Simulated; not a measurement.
Take a crystal in which Os has been replaced by Ir on all its sites, with the cell rescaled by a rough guess (in some cases also distorted within its space group) and nothing relaxed:

```xyz
4
Lattice="3.8341 0.0000 0.0000 0.0000 3.8341 0.0000 0.0000 0.0000 3.8341" Properties=species:S:1:pos:R:3 pbc="T T T"
Hf    0.0000    0.0000    0.0000
Ir    1.9171    1.9171    0.0000
Ir    1.9171    0.0000    1.9171
Ir    0.0000    1.9171    1.9171
```

Method: DFT PBE, scalar-relativistic, plane waves, PAW.

Plane waves to 420 eV, a k mesh through Γ of 12×12×12 on the computed 4-atom cell and Gaussian smearing (0.10 eV); no spin polarisation.

Problem. What pressure does the cell carry?

Solution. The pressure is 36.4 GPa (positive in compression), so the cell would expand.

Problem. Is it a metal on this mesh?

Solution. Yes, a band crosses the Fermi level.

Problem. What is its energy against the elements in their standard states?

Solution. -0.610 eV/atom at this unrelaxed geometry, with the elements in the same functional.

Spin-orbit coupling is left out, which matters for the bands of heavy elements.

Cost: 3 timed runs behind this needed 8.1 to 42 s of wall time each, on 1 to 2 threads (processor not recorded). Of these: PBE single point, 42 s on one thread. Launch command of the longest: `dft run input.yaml --threads 1 --pin off --max-ram 1331MiB --backend cpu --events-out ev --progress --plain --runs-dir out`. The program was a development build.
